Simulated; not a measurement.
# SnP (I4mm): single point with r2SCAN+rVV10

Aim: the single point of SnP with r2SCAN+rVV10.

All numbers are computed with an electronic-structure code; they aren't measurements. Logs are shortened: lines on timing, memory, paths and dates and some standing lists are left out, and cuts for length are marked.

### Step 1. The crystal as given

The structure is tetragonal, space group I4mm (No. 107). Conventional cell: a = 3.841 Å, b = 3.841 Å, c = 6.070 Å, α = 90.00°, β = 90.00°, γ = 90.00°. Around Sn (site symmetry 4mm) lie 5 P at 2.61 to 2.75 Å. Around P (site symmetry 4mm) lie 5 Sn at 2.61 to 2.75 Å.

The cell comes from a database or a generator and needn't be the stable form of this composition.

### Step 2. Single point, r2SCAN+rVV10

input.yaml

```yaml
crystal:
  lattice:
    - [-1.9203422812, 1.9203422812, 3.0350411077]
    - [1.9203422812, -1.9203422812, 3.0350411077]
    - [1.9203422812, 1.9203422812, -3.0350411077]
  atoms:
    - { symbol: Sn, position: [0.0006089, 0.0006089, 0.0] }
    - { symbol: P, position: [0.5713921, 0.5713921, 0.0] }
hamiltonian:
  xc: r2scan
  pseudopotentials: { kind: paw, core: large }
  dispersion: rvv10
kpoints:
  mp_grid: { grid: [10, 10, 10] }
scf:
  occupations: { method: cold, width: 0.005 }
  n_extra_bands: 1
output:
  forces: true
  stress: true
  eigenvalues: true
```

Potentials or basis: built-in PAW.

On the command line:

```bash
$ dft run input.yaml --threads 1 --pin off --max-ram 2560MiB --backend cpu --events-out ev --progress --plain --runs-dir out
```

Log:

```text
Warning: of Sn the run reads no dataset of the core that `hamiltonian.pseudopotentials.core` asks for: this build lists none beside the file that it uses, or the input names that file
Warning: RAYON_NUM_THREADS=1 ignored (pool sized by the plan → 1); use --threads N
scf.n_extra_bands = 1 over 10 filled bands (N_el = 19.0): the run solves 11 bands
Engine: dft, x86_64-unknown-linux-gnu
Pseudopotentials: kind: paw
Pseudopotential: Sn, paw, valence charge 14, recommended cutoff 500 eV (meta_gga), Sn.paw
Pseudopotential: P, paw, valence charge 5, recommended cutoff 500 eV (meta_gga), P.paw
Functional definition: r2SCAN+rVV10
  parameter k0 = 0.174
  parameter k1 = 0.065
  parameter a1 = 4.9479
  exchange = r2scan_x(k0 = k0, k1 = k1, a1 = a1)
  correlation = r2scan_c + rvv10(11.95, 0.0093)
Crystal: 2 atoms, lattice volume = 44.769 Å³
Basis set: ecut = 500 eV, 1135 PW (Γ), exchange–correlation on 144×144×144 points (64 copies of the dense FFT grid, shifted against one another)
Bands: 11, of which v1, the nominal top of the filled ones, is band 10 counted from 1 (9 counted from 0)
Symmetry: 8 space group operations
Space group: I4mm (ITA 107), of the structure as read, at distance tolerance 3.6e-5 Å
k-points: 102 of 1000 (time reversal used)
Non-local potential: Sn, projectors of the file, l = 0: 2, l = 1: 2, l = 2: 2, l = 3: 2
Non-local potential: P, projectors of the file, l = 0: 2, l = 1: 2, l = 2: 2
PAW form: soft (Blöchl's): semilocal exchange-correlation on the pseudo side does not see the compensation charge
rVV10 density: all electrons in the spheres
PAW frozen core: Sn, regenerated for the run's functional (the file was generated under x = pbe(κ = 0.804, μ = 0.2195149727645171), c = pbe(β = 0.06672455060314922))
PAW frozen core: P, regenerated for the run's functional (the file was generated under x = pbe(κ = 0.804, μ = 0.2195149727645171), c = pbe(β = 0.06672455060314922))
PAW one-centre angular grid: Sn, 590 points (default); XC on 249 of its mesh's 2787 points in the sphere
PAW one-centre angular grid: P, 302 points (default); XC on 160 Gauss nodes
Initial density: superposition of atomic densities (neutral atoms: chi_scale 0, normalization atom), corrected by the library's trained network
Initial wavefunctions: pseudopotential atomic-orbital guess
Functional: x = r2scan, c = r2scan + rvv10(b = 11.95, C = 0.0093); τ floored in thin density (d = 2e-4 eV/Å³)
SCF iter   1: F=—  HF=-6795.429363 eV  |F-HF|=—  |Δ(HF+E_count)|=         —  Δρ=5.27e-3  dr2=7.29e-3  dr2_τ=3.86e-3  ethr=1.77e-3  ⟨swp⟩=6.2  Hψ=7667  notcnv=0
preconditioner: auto → Kerker (q_TF=auto, 2.365 Å⁻¹)  [metal: Δε(μ)=0.011 eV  Ē_g=16.706 eV  σ=0.005 eV  W_gap=0.50  n_scr=14 (ndim 8)  ℏωp=24.2 eV  f_vac=0.000  D(μ)=4.72/eV (n_scr^D=60)]
SCF iter   2: F=—  HF=-6795.448151 eV  |F-HF|=—  |Δ(HF+E_count)|=   1.88e-2  S|Δr|=    0.00e0  Δρ=2.86e-3  dr2=1.92e-3  dr2_τ=5.87e-5  ethr=3.83e-5  ⟨swp⟩=3.9  Hψ=3626  notcnv=0
SCF iter   3: F=—  HF=-6795.448317 eV  |F-HF|=—  |Δ(HF+E_count)|=   1.66e-4  S|Δr|=    0.00e0  Δρ=7.74e-4  dr2=1.55e-4  dr2_τ=6.38e-6  ethr=1.01e-5  ⟨swp⟩=2.0  Hψ=1279  notcnv=0  defer=1
SCF iter   4: F=—  HF=-6795.448333 eV  |F-HF|=—  |Δ(HF+E_count)|=   1.57e-5  S|Δr|=    0.00e0  Δρ=1.15e-4  dr2=4.75e-6  dr2_τ=9.33e-7  ethr=8.14e-7  ⟨swp⟩=3.0  Hψ=2262  notcnv=0
SCF iter   5: F=—  HF=-6795.448335 eV  |F-HF|=—  |Δ(HF+E_count)|=   1.79e-6  S|Δr|=    0.00e0  Δρ=3.63e-5  dr2=6.95e-7  dr2_τ=3.48e-8  ethr=2.50e-8  ⟨swp⟩=3.0  Hψ=2221  notcnv=0
SCF iter   6: F=-6795.448335 eV  HF=-6795.448335 eV  |F-HF|=3.06e-9  |Δ(HF+E_count)|=   2.15e-7  S|Δr|=    0.00e0  Δρ=8.12e-6  dr2=4.62e-8  dr2_τ=2.39e-9  ethr=5.26e-10  ⟨swp⟩=5.0  Hψ=6465  notcnv=0
SCF 1 converged in 6 iterations: F = -6795.448335 eV  dr2 = 4.62e-8
SCF converged after 6 iterations
Stability not checked: this state was not tested for a lower state beside it, because cold or Methfessel-Paxton smearing, or corrected tetrahedra, fill the levels in a way that the test cannot read (fill_not_monotonic; see scf.lower_state_search)
Free energy (F): -6795.448335 eV
Harris-Foulkes:  -6795.448335 eV  (|F-HF|=3.06e-9)
Internal energy: -6795.448309 eV  (E = F + TS)
E sigma→0 (E₀):  -6795.448326 eV
Entropy (-TS):   -0.000026 eV (-0.013 meV/atom)
Fermi energy:    9.825409 eV
--- Per-component energies (eV) ---
  E_band       = -90.408972
  E_kinetic    = 255.763136
  E_local      = -996.507227  (includes V_loc(G=0)·N_el)
  E_nonlocal   = 0.757030
  E_hartree    = 590.960572
  E_xc         = -430.270466
  E_vxc        = -168.545802  (∫ρ·V_xc dr)
  E_paw        = -4736.006824  (= ΣΔE_a)
  E_vpaw       = -373.156486  (= ΣTr[D̂ρ^β])
  E_aug_tail   = 0.000000  (compensation charges beyond the density's cutoff)
  E_vtau       = 9.357077  (kinetic-family band-sum trace: ∫τ·v_τ [+ j·A + Jᵃ·Aᵃ] dr)
  E_ewald      = -1480.789009
  E_core_change = 0.644478  (= ΣΔE_core)
  E_smearing   = -0.000026  (= −TS)
  E_closure    = -0.000000  (closes the sum)
  Σ components = -6795.448335   (vs F -6795.448335, Δ=0.00e0)
--- Forces (eV/Å), atoms counted from 1 ---
  atom   1  Sn     0.00000000     0.00000000     0.03419900
  atom   2  P      0.00000000    -0.00000000    -0.03426256
  max |Σ_I F_I| component: 6.36e-5 eV/Å
--- Stress (GPa, compression-positive) ---
       -0.998195      -0.000000       0.000000
       -0.000000      -0.998195      -0.000000
        0.000000      -0.000000      -0.949251
  P = ⅓ Tr σ = -0.9819 GPa (-9.819 kbar)
--- Band table (eV; the first three rows and the last of 102) ---
  k-point 0: bands = ["-12.6631", "-12.6501", "-12.6405", "-12.6272", "-12.6272", "-4.0085", "7.9203", "8.0299", "8.0299", "8.5226", "13.7167"]
  k-point 1: bands = ["-12.6611", "-12.6447", "-12.6442", "-12.6290", "-12.6245", "-3.8197", "6.1929", "7.6843", "8.2037", "10.0786", "13.4909"]
  k-point 2: bands = ["-12.6642", "-12.6492", "-12.6348", "-12.6276", "-12.6176", "-3.2597", "4.8260", "6.9285", "7.4513", "10.6869", "13.1212"]
  k-point 101: bands = ["-12.7033", "-12.6611", "-12.6300", "-12.5940", "-12.5940", "-1.5982", "2.3367", "6.3419", "6.3419", "6.3657", "12.8232"]
```

It took 9.5 s on 1 thread of INTEL XEON PLATINUM 8581C at 2.30GHz (Emerald Rapids), shared host; peak memory 0.66 GiB.

Results:

```
Free energy            : -6795.4483 eV
Pressure               : -1.0 GPa
Largest force          : 0.034 eV/Å
Band gap on the k mesh : none (metal or under the smearing width)
```

Forces in eV/Å, atoms in the order of the input:
```
Sn   0.000  0.000  0.034
P    0.000  0.000 -0.034
```

Levels at points of the mesh, in eV from the Fermi level:
| k point | band 8 | band 9 | band 10 | band 11 |
| --- | --- | --- | --- | --- |
| (0.00, 0.00, 0.00) | -1.80 | -1.80 | -1.30 | 3.89 |
| (0.00, 0.00, -0.50) | -5.91 | -4.35 | -3.16 | 1.93 |
| (0.00, -0.50, 0.00) | -2.28 | -1.03 | 0.78 | 1.80 |
| (-0.50, -0.50, -0.50) | -3.48 | -3.48 | -3.46 | 3.00 |

Caveat: pairwise dispersion overbinds metals, which lowers pressure and volume; the PAW data sets come from PBE, with cores solved anew for the run's functional, which leaves a small shift of forces and pressure.

### Step 3. For comparison

An earlier run on the cell as given: functional PBE; potentials or basis built-in PAW; cutoff 420 eV (not typed: the program's choice for these potentials); k mesh 10 × 10 × 10; occupations fermi-dirac, width 0.05 eV; no spin polarisation.

- Pressure: 1.5 GPa
- Largest force: 0.127 eV/Å
- Band gap on the k mesh: none (metal or under the smearing width)
